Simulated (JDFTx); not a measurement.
Runs of JDFTx 1.7.0 (patched build) on BaO. The structure is cubic, space group Fm-3m (No. 225). The conventional cell has a = 5.500 Å, b = 5.500 Å, c = 5.500 Å, α = 90.00°, β = 90.00°, γ = 90.00°. Ba (site symmetry m-3m) has 6 O at 2.75 Å as nearest neighbours. O (site symmetry m-3m) is surrounded by 6 Ba at 2.75 Å. 

| level | potentials or basis | cell | k mesh | cutoff (eV) | smearing | SCF threshold on the energy | mesh quality | gap on the mesh (eV) | pressure (GPa) |
| --- | --- | --- | --- | --- | --- | --- | --- | --- | --- |
| PBEsol | SG15-PBE-1.2 with smoothed tails | as given | 4 × 4 × 4 | 1361 | fermi-dirac 0.05 eV | 1e-09 Ha | coarse | (a) | -0.1 |
| LDA | PseudoDojo-SR-LDA-0.4.1-standard with smoothed tails | the cell as VASP's run set it | 8 × 8 × 8 | 1143 | gaussian 0.1 eV | 1e-09 Ha | not flagged | 1.80 | -2.1 |
| HSE06 | PseudoDojo-SR-PBE-0.5-standard with smoothed tails | as given | 3 × 3 × 3 | 1143 | fermi-dirac 0.05 eV | 1e-07 Ha | coarse | 3.91 | (b) |
| LDA | PseudoDojo-SR-LDA-0.4.1-standard with smoothed tails | as given | 8 × 8 × 8 | 1143 | gaussian 0.1 eV | 1e-09 Ha | not flagged | 1.80 | -2.1 |
| PBEsol | PseudoDojo-SR-PBEsol-0.4.1-standard with smoothed tails | as given | 8 × 8 × 8 | 1143 | gaussian 0.02 eV | 1e-09 Ha | not flagged | 1.83 | 0.3 |

Alike in all rows: task single point; no spin polarisation.

Q: Fill in the values left out.

A: (a) 1.82; (b) 1.5.

Caveats: some runs use coarse meshes; spin-orbit coupling is left out, which moves the levels of the heavy elements; this release of the barium file is off (some runs); the potentials were made for another functional, which shifts forces and pressure (some runs); the empty levels aren't tightly converged (some runs); this program's HSE differs a little from the usual definition (some runs); the hybrid runs on potentials with a model core (some runs); an odd mesh through Γ misses points on the zone boundary, where band edges often lie (some runs).

A k mesh can miss the band edges, and the runs leave out spin-orbit coupling on Ba.

Wall-clock times with 2 atoms in the input: PBEsol single point (2 runs), 36 to 47 s each; LDA single point (2 runs), 49 s to 1.7 min each; HSE06 single point, 25 min. They ran on one thread of various AMD EPYC, Arm Neoverse and Intel Xeon processors. Launch command: `jdftx -c 1 -i BaO.in -o BaO.out`. This isn't a like-for-like benchmark. The hosts were shared with other jobs, which can slow a run.
